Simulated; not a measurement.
Relaxing YRu₂

These are results of DFT PBE, scalar-relativistic, plane waves, PAW, not measurements.

The start is a database structure of YRu₂, space group P6_3/mmc (No. 194).

The final relaxation ran on this input, with the default PAW datasets:

```yaml
crystal:
  lattice:
    - [5.2306378074, 0.0, 0.0]
    - [-2.6153189037, 4.5298652192, 0.0]
    - [0.0, 0.0, 8.94817081]
  atoms:
    - { symbol: "Y", position: [0.33333333, 0.66666667, 0.43245845] }
    - { symbol: "Y", position: [0.66666667, 0.33333333, 0.56754155] }
    - { symbol: "Y", position: [0.66666667, 0.33333333, 0.93245845] }
    - { symbol: "Y", position: [0.33333333, 0.66666667, 0.06754155] }
    - { symbol: Ru, position: [0.17015039, 0.34030078, 0.75] }
    - { symbol: Ru, position: [0.17015039, 0.82984961, 0.75] }
    - { symbol: Ru, position: [0.34030078, 0.17015039, 0.25] }
    - { symbol: Ru, position: [0.82984961, 0.65969922, 0.25] }
    - { symbol: Ru, position: [0.65969922, 0.82984961, 0.75] }
    - { symbol: Ru, position: [0.0, 0.0, 0.0] }
    - { symbol: Ru, position: [0.82984961, 0.17015039, 0.25] }
    - { symbol: Ru, position: [0.0, 0.0, 0.5] }
basis:
  ecutwfc: 420
kpoints:
  mp_grid: { grid: [12, 12, 4] }
hamiltonian:
  xc: pbe
scf:
  occupations: { method: gaussian, width: 0.1 }
output:
  forces: true
  stress: true
  eigenvalues: true
relax:
  adjacent_minimum: "off"
  f_tol: 0.01
  max_steps: 80
  cell: { stress_tol: 0.05 }
```

Launched as:

```bash
dft run input.yaml --threads 1 --pin off --max-ram 2560MiB --backend cpu --events-out ev --progress --plain --runs-dir out
```

It took 8.4 min on 1 thread of Arm Neoverse V1 (shared host), peak memory 1.1 GiB.

End of the output:

```
SCF converged after 8 iterations
Free energy (F): -62427.800651 eV
Harris-Foulkes:  -62427.800651 eV  (|F-HF|=1.46e-11)
Internal energy: -62427.736324 eV  (E = F + TS)
E sigma→0 (E₀):  -62427.768488 eV
Entropy (-TS):   -0.064326 eV (-5.361 meV/atom)
Fermi energy:    17.469480 eV
--- Per-component energies (eV) ---
  E_band       = -1233.189409
  E_kinetic    = 5344.193272
  E_local      = -15467.085750  (includes V_loc(G=0)·N_el)
  E_nonlocal   = 2949.218328
  E_hartree    = 5323.231856
  E_xc         = -2220.705021
  E_vxc        = -2713.696951  (∫ρ·V_xc dr)
  E_paw        = -38990.462957  (= ΣΔE_a)
  E_vpaw       = -1992.280613  (= ΣTr[D̂ρ^β])
  E_aug_tail   = -0.001406  (compensation charges beyond the density's cutoff)
  E_ewald      = -19366.124646
  E_smearing   = -0.064326  (= −TS)
  E_closure    =  0.000000  (closes the sum)
  Σ components = -62427.800651   (vs F -62427.800651, Δ=0.00e0)
--- Forces (eV/Å), atoms counted from 1 ---
  atom   1  Y      0.00000000     0.00000000    -0.00016379
  atom   2  Y      0.00000000     0.00000000     0.00016379
  atom   3  Y      0.00000000     0.00000000    -0.00016379
  atom   4  Y      0.00000000     0.00000000     0.00016379
  atom   5  Ru     0.00000000     0.00452055     0.00000000
  atom   6  Ru     0.00391491    -0.00226027     0.00000000
  atom   7  Ru     0.00391491     0.00226027     0.00000000
  atom   8  Ru     0.00000000    -0.00452055     0.00000000
  atom   9  Ru    -0.00391491    -0.00226027     0.00000000
  atom  10  Ru     0.00000000     0.00000000     0.00000000
  atom  11  Ru    -0.00391491     0.00226027     0.00000000
  atom  12  Ru     0.00000000     0.00000000     0.00000000
  max |Σ_I F_I| component: 4.34e-18 eV/Å
--- Stress (GPa, compression-positive) ---
       -0.004799       0.000000       0.000000
        0.000000      -0.004799       0.000000
        0.000000       0.000000      -0.007246
  P = ⅓ Tr σ = -0.0056 GPa (-0.056 kbar)
--- Relaxed structure (5 steps of the walk, 4 accepted, 1 SCFs on fresh bases) ---
  F+E_penalty+E_count = -62427.80065071 eV   max|allowed force component| = 4.521e-3 eV/Å   (the final SCF, on the basis selected at the relaxed cell)
  cell:  # Å, volume = 214.4639 Å³
    - [5.259602, 0.000000, 0.000000]
    - [-2.629801, 4.554949, 0.000000]
    - [0.000000, 0.000000, 8.951955]
  atoms:
    - { symbol: Y, position: [0.333333, 0.666667, 0.432754] }
    - { symbol: Y, position: [0.666667, 0.333333, 0.567246] }
    - { symbol: Y, position: [0.666667, 0.333333, 0.932754] }
    - { symbol: Y, position: [0.333333, 0.666667, 0.067246] }
    - { symbol: Ru, position: [0.170275, 0.340550, 0.75] }
    - { symbol: Ru, position: [0.170275, 0.829725, 0.75] }
    - { symbol: Ru, position: [0.340550, 0.170275, 0.250000] }
    - { symbol: Ru, position: [0.829725, 0.659450, 0.250000] }
    - { symbol: Ru, position: [0.659450, 0.829725, 0.75] }
    - { symbol: Ru, position: [0.000000, 0.000000, 0.000000] }
    - { symbol: Ru, position: [0.829725, 0.170275, 0.250000] }
    - { symbol: Ru, position: [0.000000, 0.000000, 0.500000] }
```

Total energies depend on the potentials used, so only differences within one code and one set of settings carry meaning.

The result has space group P6_3/mmc (No. 194). Around Y lie 12 Ru at 3.10–3.20 Å and 4 Y at 3.27 Å; Ru on Wyckoff site h (6 atoms of the primitive cell) has 6 Ru at 2.57–2.72 Å and 6 Y at 3.10–3.20 Å; around Ru on Wyckoff site a (2 atoms of the primitive cell) lie 6 Ru at 2.72 Å and 6 Y at 3.10 Å.

Against the elements it lies at -0.30 eV/atom. The zero of energy is the elements' standard structures at the same level; no fitted shifts are applied.

For metals, differences of a few meV/atom aren't resolved.

Symmetry constrained the relaxation, so the result can be a saddle point.